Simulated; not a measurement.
What moves the pressure of CuPd?

```yaml
crystal:
  lattice:
    - [2.98800, 0.00000, 0.00000]
    - [0.00000, 2.98800, 0.00000]
    - [0.00000, 0.00000, 2.98800]
  atoms:
    - { symbol: Cu, position: [0.00000, 0.00000, 0.00000] }
    - { symbol: Pd, position: [0.50000, 0.50000, 0.50000] }
```

Atom numbers follow the list: Cu1, Pd2.

The cell is COD entry 9008813, as deposited and not checked against the literature; nothing was relaxed.

Spin polarisation is left out, and whether a magnetic state lies lower isn't shown here.

All numbers below come from DFT, PBE, all-electron LAPW, scalar-relativistic.

Sampling and basis: a Γ-centred 14×14×14 k mesh, Fermi–Dirac smearing of 0.03 eV, basis error target 1 meV/atom, no spin polarisation.

In this reference run the pressure is 4.3 GPa (positive in compression). Each change below is made alone, on the same k mesh, with fractional coordinates held unless an atom is moved; x, y and z are the Cartesian axes.

Task: One change shifts the pressure by -5.7 GPa. Which?
A. functional lda
B. volume scaled by 0.975
C. functional r2scan
D. volume scaled by 1.025
E. z strained by +4 % at fixed volume
F. no relativity

Result: C. The others give: z strained by +4 % at fixed volume, +0.1 GPa; no relativity, +6.8 GPa; functional lda, -14.8 GPa; volume scaled by 0.975, +4.8 GPa; volume scaled by 1.025, -4.1 GPa.

Run times: 7 timed runs behind this (inputs of 2 atoms) took 18 to 48 s of wall time each (median 22 s), on one thread (processor not recorded). The program was a development build.
